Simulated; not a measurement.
**Stability checks on a candidate for SbS**

The cell was found from a structure generator's guess, not taken from experiment.

These are results of DFT PBE, scalar-relativistic, plane waves, PAW, not measurements. The final run on the 2-atom cell used 420 eV, a Γ-centred 20×20×20 mesh, 0.10 eV smearing and no spin polarisation.

```
Sb S
1.0
    -1.78338    2.29172    2.86688
     1.78338   -2.29172    2.86688
     1.78338    2.29172   -2.86688
Sb S
1 1
Cartesian
  0.0000 2.2917 0.0000
  1.7834 0.0000 0.0000
```

Formation energies are uncorrected and refer to the elements' standard structures at the same level.

**Question.** These tests were run: energy against the elements; phonons at Γ. What do they show?

**Answer.**

| test | result |
| --- | --- |
| energy against the elements | +0.04 eV/atom |
| phonons at Γ | lowest optical mode 77 cm⁻¹ |

It fails one test: energy against the elements. It may still be a metastable minimum.

Spin–orbit coupling, which can matter for Sb, is left out. An odd number of electrons in the primitive cell allows no gap without spin; a larger cell or a magnetic state could open one. The reference form of S is held partly by dispersion forces, which this level lacks. The run for the phonons used a 20×20×20 k mesh and Fermi–Dirac smearing of 0.15 eV. Another cell of SbS relaxed alike, in P-1 (a Materials Project cell), lies 96 meV/atom lower, so this cell isn't the stable form at this level.

Wall time of the runs, where recorded: PBE single point (2 atoms), 4.4 s; PBE cell relaxation (3 runs, 2 to 4 atoms), 1.7 to 28 min each; PBE phonon run, 18 min. They ran on one thread of AMD EPYC (Zen 3). Launch command: `dft run input.yaml --threads 1 --pin off --max-ram 2560MiB --backend cpu --events-out ev --progress --plain --runs-dir out`. Each time covers all that its run computed. The hosts were shared with other jobs. The program was a development build.
